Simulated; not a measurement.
The system is TaRu.

```xyz
2
Lattice="1.6541 -2.3416 0.0000 1.6541 2.3416 0.0000 0.0000 0.0000 4.1624" Properties=species:S:1:pos:R:3 pbc="T T T"
Ta    1.6541    0.0000    2.0812
Ru    0.0000    0.0000    0.0000
```

The cell comes from a database or a generator and needn't be the stable form of this composition.

Base run:

- Program: an electronic-structure code
- Functional: PBE
- Potentials or basis: built-in PAW
- Cutoff: 420 eV (not typed: the program's choice for these potentials)
- k mesh: 10 × 10 × 7
- Occupations: fermi-dirac, width 0.05 eV
- Spin: no spin polarisation

Its results: band gap on the k mesh none (metal or under the smearing width); pressure -0.6 GPa.

**Question.** After a change of settings the same cell gave: band gap on the k mesh none (metal or under the smearing width); pressure -14.0 GPa. Which change was it?
A. functional from PBE to LDA
B. occupations from fermi-dirac, width 0.05 eV to gaussian, width 0.011 eV
C. k mesh from 10 × 10 × 7 to 7 × 7 × 5; spin from no spin polarisation to spin-orbit coupling, no magnetisation; potential files from those of the base run to others of the same set

**Answer.** A.

LDA binds more tightly than PBE, so the same cell stands under less pressure.

Caveats: spin-orbit coupling is left out, which moves the levels of the heavy elements; the PAW data sets come from PBE, with cores solved anew for the run's functional, which leaves a small shift of forces and pressure (some runs).

Wall time of the runs with 2 atoms in the input: PBE single point, 1.6 s; PBE band structure, 3.2 s; LDA band structure, 4 s; PBE band structure with spin-orbit coupling, 17 s. They ran on 2 threads of Arm Neoverse V2. Launch command: `dft run input.yaml --threads 2 --pin off --max-ram 5632MiB --backend cpu --events-out ev --progress --plain --runs-dir out`. Each time covers all that its run computed. The hosts were shared with other jobs. The program was a development build.
